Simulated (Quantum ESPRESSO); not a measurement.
## Al2O3 under changes of volume

One of the cells (11.853 Å³/atom); the others are scaled copies at fixed shape and fractional positions:

```
CELL_PARAMETERS angstrom
4.43348 -2.86990 0.00000
4.43348 2.86990 0.00000
-2.18855 0.00000 4.65786
ATOMIC_POSITIONS crystal
Al 0.74202 0.92725 0.41896
Al 0.25798 0.07275 0.58104
Al 0.92725 0.74202 0.91896
Al 0.07275 0.25798 0.08104
O 0.39269 0.18062 0.35495
O 0.95736 0.04264 0.25000
O 0.81938 0.60731 0.14505
O 0.60731 0.81938 0.64505
O 0.04264 0.95736 0.75000
O 0.18062 0.39269 0.85495
```

The cell comes from a database or a generator and needn't be the stable form of this composition.

```yaml
Program: Quantum ESPRESSO 7.5
Functional: PBE
Potentials_or_basis: SSSP 1.3 efficiency PBE
Cutoff: 748 eV
Density_cutoff: 5987 eV
k_mesh: 6 × 6 × 6
Occupations: fermi-dirac, width 0.05 eV
Spin: no spin polarisation
```

```tsv
volume (Å³/atom)	energy over the lowest point (meV/atom)	pressure (GPa)	gap on the mesh (eV)	largest force (eV/Å)
11.142	?	?	?	?
11.379	14.61	8.6	4.88	0.457
11.616	4.53	4.7	4.74	0.245
11.853	0.00	1.1	4.60	0.072
12.090	0.48	-2.1	4.46	0.141
12.327	5.49	-5.0	4.33	0.307
12.564	14.60	-7.6	4.20	0.462
```

Question: What does the run at 11.142 Å³/atom give?

Answer: Energy over the lowest point 30.82 meV/atom; pressure 13.0 GPa; gap on the mesh 5.02 eV; largest force 0.686 eV/Å.

Worked out: A Birch-Murnaghan fit of order 3 (a polynomial in V^(-2/3)) to the other rows has its minimum at 11.95 Å³/atom with B0 = V·E''(V) = 164 GPa and B' = 4.1 at fixed shape and positions, which overstates the stiffness. It gives 30.83 meV/atom at 11.142 Å³/atom, against the run's 30.82, and -dE/dV = 13.2 GPa, against 13.0. A straight line through the other rows of the gap, of slope -6.88 eV per unit of ln V (its deformation potential), extrapolates to 5.03 eV, against the run's 5.02.

Energies are extrapolated to zero smearing.

A mesh can miss the band edges.

Run times: 7 timed runs behind this (PBE single point; inputs of 10 atoms) took 2.7 to 3.1 min of wall time each (median 2.7 min), on 2 MPI ranks of Arm Neoverse V1. Launch command: `OMP_NUM_THREADS=1 mpirun -n 2 pw.x -nk 2 -in pw.in > pw.out`. The hosts were shared, so the times are rough.
